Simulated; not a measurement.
**Ti3Nb under changes of volume**

One of the cells (17.565 Å³/atom); the others are scaled copies at fixed shape and fractional positions:

```
Nb Ti
1.0
    -1.97757    1.97757    4.49151
     1.97757   -1.97757    4.49151
     1.97757    1.97757   -4.49151
Nb Ti
1 3
Direct
  0.00000 0.00000 0.00000
  0.50000 0.50000 0.00000
  0.25000 0.75000 0.50000
  0.75000 0.25000 0.50000
```

The cell comes from a database or a generator and needn't be the stable form of this composition.

| Property | Result |
| --- | --- |
| Program | unnamed code |
| Functional | r2SCAN |
| Potentials or basis | built-in PAW |
| Cutoff | 500 eV (not typed: the program's choice for these potentials) |
| k mesh | 9 × 9 × 9 |
| Occupations | fermi-dirac, width 0.05 eV |
| Spin | no spin polarisation |

| volume (Å³/atom) | energy over the lowest point (meV/atom) | pressure (GPa) |
| --- | --- | --- |
| 16.511 | ? | ? |
| 16.863 | 7.48 | 4.6 |
| 17.214 | 0.77 | 1.7 |
| 17.565 | 0.00 | -0.8 |
| 17.917 | 4.62 | -3.2 |
| 18.268 | 14.19 | -5.3 |
| 18.619 | 28.25 | -7.3 |

What does the run at 16.511 Å³/atom give?

Energy over the lowest point 20.72 meV/atom; pressure 7.7 GPa.

Worked out: A Birch-Murnaghan fit of order 3 (a polynomial in V^(-2/3)) to the other rows has its minimum at 17.44 Å³/atom with B0 = V·E''(V) = 127 GPa and B' = 3.5 at fixed shape and positions, which overstates the stiffness. It gives 20.72 meV/atom at 16.511 Å³/atom, against the run's 20.72, and -dE/dV = 7.6 GPa, against 7.7.

Energies are extrapolated to zero smearing.

Caveats: the PAW data sets come from PBE, with cores solved anew for the run's functional, which leaves a small shift of forces and pressure.

Time and hardware: 7 timed runs behind this (r2SCAN single point; inputs of 4 atoms) took 13 to 17 s of wall time each (median 16 s), on 2 threads of Arm Neoverse V2. Launch command: `dft run input.yaml --threads 2 --pin off --max-ram 5632MiB --backend cpu --events-out ev --progress --plain --runs-dir out`. The hosts were shared with other jobs. The program was a development build.
